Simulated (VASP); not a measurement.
Crystal: ZrPbO3.

```
Zr Pb O
1.0
     4.20893    0.00000    0.00000
     0.00000    4.20893    0.00000
     0.00000    0.00000    4.20893
Zr Pb O
1 1 3
Direct
  0.00000 0.00000 0.00000
  0.50000 0.50000 0.50000
  0.50000 0.00000 0.00000
  0.00000 0.00000 0.50000
  0.00000 0.50000 0.00000
```

The cell is a database's computed one.

| Item | Value |
| --- | --- |
| Program | VASP 6.6.1 |
| Task | relaxation of cell and atoms |
| Functional | PBEsol |
| Potentials or basis | VASP PAW PBE potentials, release 64 (Zr_sv, Pb_d, O) |
| Cutoff | 600 eV |
| k mesh | 6 × 6 × 6 |
| Occupations | gaussian, width 0.02 eV |
| Spin | no spin polarisation |

At the start: pressure -7.3 GPa; volume 14.91 Å³/atom.

How do energy, volume and symmetry change on relaxing?

Over 6 steps the energy falls by 16.8 meV/atom and the volume is 14.21 Å³/atom (-4.7 %); space group Pm-3m (No. 221, to 0.05 Å).

The path:
```tsv
step	energy change (eV)	largest force (eV/Å)	pressure (GPa)	volume (Å³)
1	0.0000	0.0000	-7.35	74.56
2	0.0242	0.0000	10.00	67.42
3	-0.0839	0.0000	-0.09	71.09
4	-0.0839	0.0000	0.08	71.02
5	-0.0839	0.0000	-0.08	71.09
6	-0.0839	0.0000	0.00	71.06
```

Final structure:
```
CELL_PARAMETERS angstrom
4.14192 0.00000 0.00000
0.00000 4.14192 0.00000
0.00000 0.00000 4.14192
ATOMIC_POSITIONS crystal
Zr 0.00000 0.00000 0.00000
Pb 0.50000 0.50000 0.50000
O 0.50000 0.00000 0.00000
O 0.00000 0.00000 0.50000
O 0.00000 0.50000 0.00000
```

Caveat: the PAW data sets were made with another functional, which shifts forces and pressure a little.

Time and hardware: the PBEsol cell relaxation behind this (5 atoms in its input) took 5.9 min of wall time on one MPI rank of AMD EPYC 7R43 (Zen 3). The command was `mpirun -np 1 vasp_std > vasp.out`. The host was shared, so the time is rough.
